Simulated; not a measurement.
**Al2Pt: stiffness from a series of strains**

```yaml
crystal:
  lattice:
    - [0.00000, 2.95500, 2.95500]
    - [2.95500, 0.00000, 2.95500]
    - [2.95500, 2.95500, 0.00000]
  atoms:
    - { symbol: Al, position: [0.25000, 0.25000, 0.25000] }
    - { symbol: Al, position: [0.75000, 0.75000, 0.75000] }
    - { symbol: Pt, position: [0.00000, 0.00000, 0.00000] }
```

Atoms are numbered in the order listed.

Conventional cell: a = 5.910 Å, b = 5.910 Å, c = 5.910 Å, α = 90.00°, β = 90.00°, γ = 90.00°. Around Al (atom 1) lie 4 Pt at 2.56 Å. Around Pt (atom 3) lie 8 Al at 2.56 Å.

The cell comes from COD entry 9009032, which wasn't checked; take it as a given geometry.

No spin–orbit coupling, which matters for the heavy atoms here.

Method: DFT, LDA, all-electron LAPW, scalar-relativistic.

Sampling and basis: a Γ-centred 12×12×12 k mesh, Fermi–Dirac smearing of 0.08 eV, basis error target 1 meV/atom, no spin polarisation.

The strain is applied along the Cartesian axes of the cell as listed (the other components stay zero). Fractional coordinates are held (clamped ions).

σ is the change of stress from the unstrained cell, whose pressure is -3.92 GPa (positive in compression); in σ tension is positive, so slopes are stress–strain coefficients at that pressure. In a metal the k mesh adds noise.

Only quantities that a quadratic follows smoothly over the whole series are listed; rougher ones are left out.

| εzz | σzz (GPa) | σxx (GPa) |
| --- | --- | --- |
| -0.0200 | -3.71 | -2.19 |
| 0.0000 | 0.00 | 0.00 |
| 0.0100 | 1.68 | 1.02 |
| 0.0200 | 3.27 | 1.98 |

Problem. Fit the series and read off the stiffness at zero strain.

Solution. Least-squares fits y = p0 + p1 x + p2 x² to the rows give σzz (GPa): p1 = 174, p2 = -540; σxx (GPa): p1 = 104, p2 = -270. So C11 = 174 GPa and C12 = 104 GPa, which gives B = (C11 + 2 C12)/3 = 127 GPa.

Problem. One run, at εzz = -0.0100, is withheld. Predict its row.

Solution. The fits give -1.80, -1.07; the run gave -1.79, -1.07.

Timing: 5 timed runs behind this (inputs of 3 atoms) took 20 to 58 s of wall time each (median 20 s), on one thread of AMD EPYC 9R45 (Zen 5) or Arm Neoverse V1. Launch command: `dft run input.yaml --threads 1 --pin off --max-ram 4096MiB --backend cpu --events-out ev --progress --plain --runs-dir out`. The hosts were shared, so the times are rough. The program was a development build.
